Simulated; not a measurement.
The system is SiO2.

```xyz
9
Lattice="4.9150 0.0000 0.0000 -2.4575 4.2565 0.0000 0.0000 0.0000 5.4313" Properties=species:S:1:pos:R:3 pbc="T T T"
Si    2.3047    0.0000    1.8104
Si   -1.1523    1.9959    3.6209
Si    1.3051    2.2606    0.0000
O     2.7648    2.4969    4.7892
O     3.2374    0.6137    2.9788
O     1.3702    1.1459    1.1683
O    -1.0873    3.1105    2.4525
O     0.7800    3.6428    0.6421
O     0.3073    1.7596    4.2630
```

The cell comes from a database or a generator and needn't be the stable form of this composition.

| Quantity | Value |
| --- | --- |
| Program | unnamed code |
| Task | relaxation of cell and atoms |
| Functional | BLYP |
| Potentials or basis | built-in PAW |
| Cutoff | 420 eV (not typed: the program's choice for these potentials) |
| k mesh | 6 × 6 × 5 |
| Occupations | fermi-dirac, width 0.05 eV |
| Spin | no spin polarisation |

At the start: volume 12.63 Å³/atom.

**Question.** Where does the relaxation end?

**Answer.** It ends after 13 steps and the volume is 13.88 Å³/atom (+10.0 %); space group P3_121 (No. 152, to 0.05 Å).

Step by step:
```csv
step,energy change (eV),largest force (eV/Å),volume (Å³)
1,0.0000,0.2688,113.63
2,-0.0591,0.1057,116.08
3,-0.0753,0.0918,119.01
4,-0.0812,0.0773,121.80
5,-0.0817,0.0158,122.28
6,-0.0818,0.0011,122.26
7,-0.1402,0.0011,122.26
8,-0.1377,0.0096,123.90
9,-0.1349,0.0127,124.65
10,-0.1348,0.0025,124.72
11,-0.1458,0.0025,124.72
12,-0.1449,0.0010,124.94
13,-0.1458,0.0010,124.94
```

Final structure:
```
CELL_PARAMETERS angstrom
5.08775 0.00000 0.00000
-2.54387 4.40612 0.00000
0.00000 0.00000 5.57332
ATOMIC_POSITIONS crystal
Si 0.48521 0.00000 0.33333
Si 0.00000 0.48521 0.66667
Si 0.51479 0.51479 0.00000
O 0.82190 0.58273 0.85796
O 0.76083 0.17810 0.52463
O 0.41727 0.23917 0.19129
O 0.17810 0.76083 0.47537
O 0.58273 0.82190 0.14204
O 0.23917 0.41727 0.80871
```

Caveat: the plane-wave basis is chosen anew once the cell has moved, so the energies of steps on either side of that aren't comparable; the pressure holds a Pulay correction of +0.7 GPa for the finite cutoff; the PAW data sets come from PBE, with cores solved anew for the run's functional, which leaves a small shift of forces and pressure.

Time and hardware: the BLYP cell relaxation behind this (9 atoms in its input) took 46 s (wall time) on 4 threads of Arm Neoverse V1, with a peak memory of 0.43 GiB. The command was `dft run input.yaml --threads 4 --pin off --max-ram 11264MiB --backend cpu --events-out ev --progress --plain --runs-dir out`. The host was shared with other jobs. The program was a development build.
